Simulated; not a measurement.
**Al$_{2}$O$_{3}$ (P-3m1), clamped-ion strain scan**

These are results of DFT r2SCAN, scalar-relativistic, plane waves, PAW, not measurements. Settings: plane waves to 500 eV, k-mesh 12×12×4 (Γ-centred), Gaussian smearing 0.05 eV. No spin polarisation. Energies are free energies at this smearing, counted from the undisturbed cell; pressure is positive in compression.

The starting cell (as given, not relaxed at this level; it stands at -5.5 GPa; this form isn't the usual structure):

```
Al O
1.0
     3.01748    0.00000    0.00000
    -1.50874    2.61322    0.00000
     0.00000    0.00000    7.57464
Al O
2 3
Direct
  0.00000 0.00000 0.27795
  0.00000 0.00000 0.72205
  0.33333 0.66667 0.19945
  0.66667 0.33333 0.80055
  0.00000 0.00000 0.50000
```

The cell holds layers and no dispersion correction was added, so their binding is poorly described.

The cell is strained by ε times the Voigt pattern (1, -1, 0, 0, 0, 0) (xx, yy, zz, yz, xz, xy; engineering shear) with fractional coordinates fixed.

```csv
ε,ΔE (meV/atom)
-0.1500,453.0
-0.1125,244.3
-0.0750,105.0
-0.0375,25.6
0.0000,0.0
0.0375,24.9
0.0750,99.6
0.1125,226.0
0.1312,309.6
0.1500,408.6
```

Question: Predict the gap on the mesh (eV) at each point.

Answer:
```tsv
ε	gap on the mesh (eV)
-0.1500	0.96
-0.1125	1.76
-0.0750	2.36
-0.0375	2.75
0.0000	2.96
0.0375	2.80
0.0750	2.62
0.1125	2.45
0.1312	2.37
0.1500	2.30
```

Cost: 10 runs of about 2.6 core-minutes in all, on Oxide Virtual Turin-like Processor (Zen 5) (shared hosts).